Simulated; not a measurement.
# LaSe: levels with and without spin–orbit coupling

```
La Se
1.0
     0.00000    3.02400    3.02400
     3.02400    0.00000    3.02400
     3.02400    3.02400    0.00000
La Se
1 1
Direct
  0.00000 0.00000 0.00000
  0.50000 0.50000 0.50000
```

Atoms are numbered in the order listed.

The cell is COD entry 1537354, as deposited and not checked against the literature; nothing was relaxed.

Methods: DFT, PBE, all-electron LAPW, scalar-relativistic; DFT, PBE, all-electron LAPW, Dirac equation with spin-orbit coupling.

Numerical set-up: a Γ-centred 7×7×7 k mesh, Fermi–Dirac smearing of 0.02 eV, basis error target 0.25 meV/atom, no spin polarisation.

Levels between -6 and 0 eV, each run counted from its own valence-band top where it has a gap, else its Fermi level. Scalar levels are listed once for both spins; with the coupling every spinor state is counted. Levels near the edges of the range can cross them.

At Γ (0.000, 0.000, 0.000) the scalar-relativistic levels are -3.06 (×3). What are they with spin–orbit coupling?

-3.35 (×2), -2.92 (×4), -0.02 (×4).

At X (0.500, 0.000, 0.500) the scalar-relativistic levels are -3.82, -3.23 (×2), -1.89. What are they with spin–orbit coupling?

-3.83 (×2), -3.43 (×2), -3.05 (×2), -1.89 (×2).

Cost: of two timed runs behind this (inputs of 2 atoms), the shorter needed 47 s of wall time and the longer 1.9 min, on one thread (processor not recorded). The program was a development build.
